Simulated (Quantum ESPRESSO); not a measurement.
# HoAu (Pm-3m) in Quantum ESPRESSO: tuning diagonalization

Aim: find the choice of diagonalization that runs HoAu fastest, at PBE. This setting moves, with any that are tied to it; all else stays.

All numbers are computed with Quantum ESPRESSO 7.5; they aren't measurements. Logs are shortened: lines on timing, memory, paths and dates and some standing lists are left out, and cuts for length are marked.

**1. The crystal as given**

Symmetry: Pm-3m, No. 221, cubic system. The conventional cell has a = 3.541 Å, b = 3.541 Å, c = 3.541 Å, α = 90.00°, β = 90.00°, γ = 90.00°. Au (site symmetry m-3m) has 8 Ho at 3.07 Å as nearest neighbours. Around Ho (site symmetry m-3m) lie 8 Au at 3.07 Å.

**2. With diagonalization david**

The input, pw.in:

```
&CONTROL
  calculation = 'scf'
  prefix = 'pwscf'
  outdir = './tmp'
  pseudo_dir = './pseudo'
  tprnfor = .true.
  tstress = .true.
  disk_io = 'nowf'
/
&SYSTEM
  ibrav = 0
  nat = 2
  ntyp = 2
  ecutwfc = 60
  ecutrho = 440
  nbnd = 31
  occupations = 'smearing'
  smearing = 'fd'
  degauss = 0.00999582
  nspin = 2
  starting_magnetization(1) = 0
  starting_magnetization(2) = 0.1905
/
&ELECTRONS
  conv_thr = 4d-10
  electron_maxstep = 80
  mixing_beta = 0.3
  diagonalization = 'david'
/
ATOMIC_SPECIES
Au   196.9666 Au_ONCV_PBE-1.0.oncvpsp.upf
Ho   164.9303 Ho.paw.z_21.atompaw.wentzcovitch.v1.2.upf
CELL_PARAMETERS angstrom
   3.5410000000    0.0000000000    0.0000000000
   0.0000000000    3.5410000000    0.0000000000
   0.0000000000    0.0000000000    3.5410000000
ATOMIC_POSITIONS crystal
Au     0.0000000000    0.0000000000    0.0000000000
Ho     0.5000000000    0.5000000000    0.5000000000
K_POINTS automatic
8 8 8 0 0 0
```

Potentials or basis: SSSP 1.3 efficiency PBE.

Command:

```console
> OMP_NUM_THREADS=1 mpirun -n 8 pw.x -nk 8 -in pw.in > pw.out
```

Wall time 58 s (8 MPI ranks of Arm Neoverse N1, host not shared); peak memory 1.2 GiB.

Results (log left out):

```
Free energy                                           : -15025.9661 eV
Pressure                                              : 5.1 GPa
Band gap on the k mesh                                : none (metal or under the smearing width)
Net moment                                            : 3.62 μB per cell
Absolute moment                                       : 3.62 μB per cell
Site moments                                          : Au +0.00; Ho +3.58 μB
Valence electrons inside the program's atomic spheres : Au 17.89; Ho 18.93
```

**3. With diagonalization cg**

Edit pw.in of step 2 so:

```diff
@@ -27,3 +27,3 @@
   mixing_beta = 0.3
-  diagonalization = 'david'
+  diagonalization = 'cg'
 /
```

Potentials or basis: SSSP 1.3 efficiency PBE.

Command:

```console
> OMP_NUM_THREADS=1 mpirun -n 8 pw.x -nk 8 -in pw.in > pw.out
```

It took 2.3 min on 8 MPI ranks of Arm Neoverse N1, host not shared; peak memory 1.2 GiB.

Results (log left out):

* Free energy: -15025.9661 eV
* Pressure: 5.2 GPa
* Band gap on the k mesh: none (metal or under the smearing width)
* Net moment: 3.62 μB per cell
* Absolute moment: 3.62 μB per cell
* Site moments: Au +0.00; Ho +3.58 μB
* Valence electrons inside the program's atomic spheres: Au 17.89; Ho 18.93

**4. With diagonalization paro**

Edit pw.in of step 3 so:

```diff
@@ -27,3 +27,3 @@
   mixing_beta = 0.3
-  diagonalization = 'cg'
+  diagonalization = 'paro'
 /
```

Command:

```console
> OMP_NUM_THREADS=1 mpirun -n 8 pw.x -nk 8 -in pw.in > pw.out
```

Run time: 82 s. Hardware: 8 MPI ranks of Arm Neoverse N1, host not shared; peak memory 1.2 GiB.

Results (log left out):

| Item | Value |
| --- | --- |
| Free energy | -15025.9661 eV |
| Pressure | 5.2 GPa |
| Band gap on the k mesh | none (metal or under the smearing width) |
| Net moment | 3.62 μB per cell |
| Absolute moment | 3.62 μB per cell |
| Site moments | Au +0.00; Ho +3.58 μB |
| Valence electrons inside the program's atomic spheres | Au 17.89; Ho 18.93 |

**5. With diagonalization rmm-davidson**

Edit pw.in of step 4 so:

```diff
@@ -27,3 +27,3 @@
   mixing_beta = 0.3
-  diagonalization = 'paro'
+  diagonalization = 'rmm-davidson'
 /
```

Command:

```console
> OMP_NUM_THREADS=1 mpirun -n 8 pw.x -nk 8 -in pw.in > pw.out
```

Wall time 1.7 min (8 MPI ranks of Arm Neoverse N1, host not shared); peak memory 1.2 GiB.

The run converged. Its results:

| Item | Value |
| --- | --- |
| Free energy | -15025.9661 eV |
| Pressure | 5.1 GPa |
| Band gap on the k mesh | none (metal or under the smearing width) |
| Net moment | 3.62 μB per cell |
| Absolute moment | 3.62 μB per cell |
| Site moments | Au +0.00; Ho +3.58 μB |
| Valence electrons inside the program's atomic spheres | Au 17.89; Ho 18.93 |

**6. With diagonalization rmm-paro**

Edit pw.in of step 5 so:

```diff
@@ -27,3 +27,3 @@
   mixing_beta = 0.3
-  diagonalization = 'rmm-davidson'
+  diagonalization = 'rmm-paro'
 /
```

Potentials or basis: SSSP 1.3 efficiency PBE.

Command:

```console
> OMP_NUM_THREADS=1 mpirun -n 8 pw.x -nk 8 -in pw.in > pw.out
```

pw.out:

```text
This program is part of the open-source Quantum ESPRESSO suite
     for quantum simulation of materials; please cite
         "P. Giannozzi et al., J. Phys.:Condens. Matter 21 395502 (2009);
         "P. Giannozzi et al., J. Phys.:Condens. Matter 29 465901 (2017);
         "P. Giannozzi et al., J. Chem. Phys. 152 154105 (2020);
     in publications or presentations arising from this work. More details at

     file Ho.paw.z_21.atompaw.wentzcovitch.v1.2.upf: wavefunction(s)  6S 0P 5D 0D 4F 0F renormalized
     Message from routine setup:
     using ibrav=0 with symmetry is DISCOURAGED, use correct ibrav instead

     K-points division:     npool     =       8
     Subspace diagonalization in iterative solution of the eigenvalue problem:
     a serial algorithm will be used

     G-vector sticks info
     --------------------
     sticks:   dense  smooth     PW     G-vecs:    dense   smooth      PW
     Sum        1565     861    261                46753    18853    3191

     Using Slab Decomposition

     bravais-lattice index     =            0
     lattice parameter (alat)  =       6.6915  a.u.
     unit-cell volume          =     299.6225 (a.u.)^3
     number of atoms/cell      =            2
     number of atomic types    =            2
     number of electrons       =        40.00
     number of Kohn-Sham states=           31
     kinetic-energy cutoff     =      60.0000  Ry
     charge density cutoff     =     440.0000  Ry
     scf convergence threshold =      4.0E-10
     mixing beta               =       0.3000
     number of iterations used =            8  plain     mixing
     Exchange-correlation= SLA PW PBX PBC
                           (   1   4   3   4   0   0   0)

     celldm(1)=   6.691520  celldm(2)=   0.000000  celldm(3)=   0.000000
     celldm(4)=   0.000000  celldm(5)=   0.000000  celldm(6)=   0.000000

     crystal axes: (cart. coord. in units of alat)
               a(1) = (   1.000000   0.000000   0.000000 )
               a(2) = (   0.000000   1.000000   0.000000 )
               a(3) = (   0.000000   0.000000   1.000000 )

     reciprocal axes: (cart. coord. in units 2 pi/alat)
               b(1) = (  1.000000  0.000000  0.000000 )
               b(2) = (  0.000000  1.000000  0.000000 )
               b(3) = (  0.000000  0.000000  1.000000 )

     PseudoPot. # 1 for Au read from file:
     Au_ONCV_PBE-1.0.oncvpsp.upf
     Pseudo is Norm-conserving, Zval = 19.0
     Generated using ONCVPSP code by D. R. Hamann
     Using radial grid of 1278 points,  8 beta functions with:
                l(1) =   0
                l(2) =   0
                l(3) =   1
                l(4) =   1
                l(5) =   2
                l(6) =   2
                l(7) =   3
                l(8) =   3

     PseudoPot. # 2 for Ho read from file:
     Ho.paw.z_21.atompaw.wentzcovitch.v1.2.upf
     Pseudo is Projector augmented-wave + core cor, Zval = 21.0
     Generated using ATOMPAW code
     Shape of augmentation charge: BESSEL
     Using radial grid of 1114 points,  8 beta functions with:
                l(1) =   0
                l(2) =   0
                l(3) =   1
                l(4) =   1
                l(5) =   2
                l(6) =   2
                l(7) =   3
                l(8) =   3
     Q(r) pseudized with 0 coefficients

     atomic species   valence    mass     pseudopotential
     Au               19.00   196.96660     Au( 1.00)
     Ho               21.00   164.93030     Ho( 1.00)

     Starting magnetic structure
     atomic species   magnetization
     Au              0.000
     Ho              0.191

     48 Sym. Ops., with inversion, found

   Cartesian axes

     site n.     atom                  positions (alat units)
         1        Au     tau(   1) = (   0.0000000   0.0000000   0.0000000  )
         2        Ho     tau(   2) = (   0.5000000   0.5000000   0.5000000  )

     number of k points=    35  Fermi-Dirac smearing, width (Ry)=  0.0100
                       cart. coord. in units 2pi/alat
        k(    1) = (   0.0000000   0.0000000   0.0000000), wk =   0.0019531
        k(    2) = (   0.0000000   0.0000000   0.1250000), wk =   0.0117188
        k(    3) = (   0.0000000   0.0000000   0.2500000), wk =   0.0117188
        k(    4) = (   0.0000000   0.0000000   0.3750000), wk =   0.0117188
        k(    5) = (   0.0000000   0.0000000  -0.5000000), wk =   0.0058594
        k(    6) = (   0.0000000   0.1250000   0.1250000), wk =   0.0234375
[... 27 lines left out ...]
        k(   34) = (   0.3750000  -0.5000000  -0.5000000), wk =   0.0117188
        k(   35) = (  -0.5000000  -0.5000000  -0.5000000), wk =   0.0019531

     Dense  grid:    46753 G-vectors     FFT dimensions: (  45,  45,  45)

     Smooth grid:    18853 G-vectors     FFT dimensions: (  36,  36,  36)

     Generating pointlists ...
     new r_m :   0.3572 (alat units)  2.3904 (a.u.) for type    1
     new r_m :   0.3572 (alat units)  2.3904 (a.u.) for type    2

     Initial potential from superposition of free atoms

     starting charge      39.9956, renormalised to      40.0000
     Starting wfcs are   42 randomized atomic wfcs
     Checking if some PAW data can be deallocated...

     Self-consistent Calculation

     iteration #  1     ecut=    60.00 Ry     beta= 0.30
     ParO style diagonalization
     ethr =  1.00E-02,  avg # of iterations =  7.0

     total energy              =   -1103.30125508 Ry
     estimated scf accuracy    <       1.65091299 Ry
[... 234 lines left out ...]
     iteration # 25     ecut=    60.00 Ry     beta= 0.30
     RMM-DIIS diagonalization
     ethr =  4.11E-12,  avg # of iterations =  2.7

     Magnetic moment per site  (integrated on atomic sphere of radius R)
     atom   1 (R=0.357)  charge= 17.8913  magn=  0.0031
     atom   2 (R=0.357)  charge= 18.9299  magn=  3.5815

     End of self-consistent calculation

 ------ SPIN UP ------------

          k = 0.0000 0.0000 0.0000 (  2373 PWs)   bands (ev):

   -88.9027 -40.1977 -40.1977 -40.1977 -31.0491  -5.8482  -5.8482  -5.8482
     9.6510  11.6991  11.6991  12.9738  12.9738  12.9738  14.5757  14.6105
    14.6105  14.6105  14.6327  14.6327  14.6327  18.8812  18.8812  23.0871
    23.0871  23.0871  23.6715  23.6715  23.6715  27.8260  31.2907
[... 227 lines left out ...]
   -88.9024 -40.2047 -40.2047 -40.2034 -31.0017  -6.1412  -6.1412  -6.0869
    12.3168  12.4157  12.4157  13.2854  13.6944  14.3083  14.6138  14.6138
    14.6278  14.6570  14.6570  14.6767  15.4447  16.1304  16.1304  19.1309
    22.5111  24.3188  24.6508  24.6508  25.6105  28.1697  29.3014

          k =-0.5000-0.5000-0.5000 (  2320 PWs)   bands (ev):

   -88.9024 -40.2046 -40.2046 -40.2046 -30.9993  -6.1371  -6.1371  -6.1371
    12.4225  12.4225  12.4225  13.6989  13.6989  14.3298  14.6198  14.6198
    14.6198  14.6750  14.6750  14.6750  15.8757  15.8757  15.8757  17.8919
    24.3488  24.3488  25.1246  25.1246  25.1246  26.3154  29.2440

 ------ SPIN DOWN ----------

          k = 0.0000 0.0000 0.0000 (  2373 PWs)   bands (ev):

   -88.9020 -40.1956 -40.1956 -40.1956 -29.5205  -4.7532  -4.7532  -4.7532
     9.7520  11.7220  11.7220  12.9835  12.9835  12.9835  17.2913  17.2913
    17.2913  17.3297  17.3297  17.3297  17.4401  19.1554  19.1554  23.5761
    23.5761  23.5761  23.8880  23.8880  23.8880  28.0443  31.4754
[... 227 lines left out ...]
   -88.9017 -40.2025 -40.2025 -40.2012 -29.4667  -5.0808  -5.0808  -5.0202
    12.3616  12.4558  12.4558  13.3056  13.6953  15.2840  16.2454  16.2454
    17.1241  17.3332  17.3332  17.3431  17.3967  17.4150  17.4150  19.5275
    22.9008  24.8680  24.9621  24.9621  26.0364  28.5460  29.7489

          k =-0.5000-0.5000-0.5000 (  2320 PWs)   bands (ev):

   -88.9017 -40.2024 -40.2024 -40.2024 -29.4640  -5.0762  -5.0762  -5.0762
    12.4664  12.4664  12.4664  13.6997  13.6997  16.0322  16.0322  16.0322
    16.4574  17.3358  17.3358  17.3358  17.3941  17.3941  17.3941  18.6719
    24.9005  24.9005  25.4121  25.4121  25.4121  26.6782  29.6952

     the Fermi energy is    17.3631 ev

!    total energy              =   -1104.38813732 Ry
     estimated scf accuracy    <          2.3E-11 Ry
     smearing contrib. (-TS)   =      -0.04842536 Ry
     internal energy E=F+TS    =   -1104.33971196 Ry

     The total energy is F=E-TS. E is the sum of the following terms:
     one-electron contribution =    -284.92568289 Ry
     hartree contribution      =     157.09038268 Ry
     xc contribution           =     -55.95004792 Ry
     ewald contribution        =    -435.69434035 Ry
     one-center paw contrib.   =    -484.86002348 Ry

     total magnetization       =     3.62 Bohr mag/cell
     absolute magnetization    =     3.62 Bohr mag/cell

     convergence has been achieved in  25 iterations

     Forces acting on atoms (cartesian axes, Ry/au):

     atom    1 type  1   force =     0.00000000    0.00000000    0.00000000
     atom    2 type  2   force =     0.00000000    0.00000000    0.00000000

     Total force =     0.000000     Total SCF correction =     0.000000

     Computing stress (Cartesian axis) and pressure

          total   stress  (Ry/bohr**3)                   (kbar)     P=       51.53
   0.00035033   0.00000000   0.00000000           51.53        0.00        0.00
   0.00000000   0.00035033   0.00000000            0.00       51.53        0.00
   0.00000000   0.00000000   0.00035033            0.00        0.00       51.53

=------------------------------------------------------------------------------=
   JOB DONE.
=------------------------------------------------------------------------------=
```

Wall time 91 s (8 MPI ranks of Arm Neoverse N1, host not shared); peak memory 1.2 GiB.

What came out:

- Free energy: -15025.9661 eV
- Pressure: 5.2 GPa
- Band gap on the k mesh: none (metal or under the smearing width)
- Net moment: 3.62 μB per cell
- Absolute moment: 3.62 μB per cell
- Site moments: Au +0.00; Ho +3.58 μB
- Valence electrons inside the program's atomic spheres: Au 17.89; Ho 18.93

**7. Summary**

```tsv
diagonalization	energy less the last converged row (meV/atom)	SCF cycles	wall time (s)
david	0.00	19	58
cg	0.00	34	140
paro	0.00	18	82
rmm-davidson	0.00	35	100
rmm-paro	0.00	25	91
```

Fastest here: david (58 s); slowest of those that converged: cg (140 s). These are single runs, one after another on one machine, so differences under about a fifth mean little.

Caveats: the magnetic or orbital state may not be the lowest; without U or exact exchange the f levels are misplaced, which can close gaps and shift moments and volumes.
